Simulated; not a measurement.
# Straining SnP

Computed with DFT PBE, scalar-relativistic, plane waves, PAW. Run with 420 eV cutoff, 10×10×8 k-mesh, Gaussian smearing of 0.10 eV, no spin polarisation.

Reference structure (relaxed):

```yaml
crystal:
  lattice:
    - [2.79565, 2.79565, 0.00000]
    - [-2.79565, 2.79565, 0.00000]
    - [0.00000, 0.00000, 5.59129]
  atoms:
    - { symbol: Sn, position: [0.50000, 0.50000, 0.00000] }
    - { symbol: Sn, position: [0.00000, 0.00000, 0.50000] }
    - { symbol: P, position: [0.00000, 0.00000, 0.00000] }
    - { symbol: P, position: [0.50000, 0.50000, 0.50000] }
```

Deformation: biaxial strain in the a-b plane, with the length and tilt of c and the atoms relaxed, all within the symmetry that the strain leaves. Energies are extrapolated to zero smearing. Stress is positive in compression, on the Cartesian axes of the cell above. On this cell's mesh the reference holds a stress of up to 0.17 GPa.

```csv
strain (%),ΔE (meV/atom),a (Å),b (Å),c (Å),σxx (GPa),σyy (GPa),σzz (GPa)
-3.0,?,3.835,3.835,?,?,?,?
-2.0,?,3.875,3.875,?,?,?,?
-1.0,2.8,3.914,3.914,5.616,2.02,2.02,0.00
+0.0,0.0,3.954,3.954,5.591,0.07,0.07,0.17
+1.0,2.4,3.993,3.993,5.582,-1.77,-1.77,-0.01
+2.0,9.6,4.033,4.033,5.569,-3.39,-3.39,-0.02
+3.0,21.1,4.072,4.072,5.555,-4.78,-4.78,-0.02
```

(1) Fill in the row at -3.0 %.

(2) Fill in the row at -2.0 %.

Answers

(1) ΔE 25.6 meV/atom; c 5.674 Å; σxx 6.33 GPa; σyy 6.33 GPa; σzz 0.03 GPa.

(2) ΔE 11.1 meV/atom; c 5.638 Å; σxx 4.21 GPa; σyy 4.21 GPa; σzz -0.01 GPa.

Wall-clock times with 4 atoms in the input, where recorded: PBE single point, 15 s; PBE cell relaxation (6 runs), 46 to 65 s each. They ran on one thread (processor not recorded). Each time covers all that its run computed. The program was a development build.
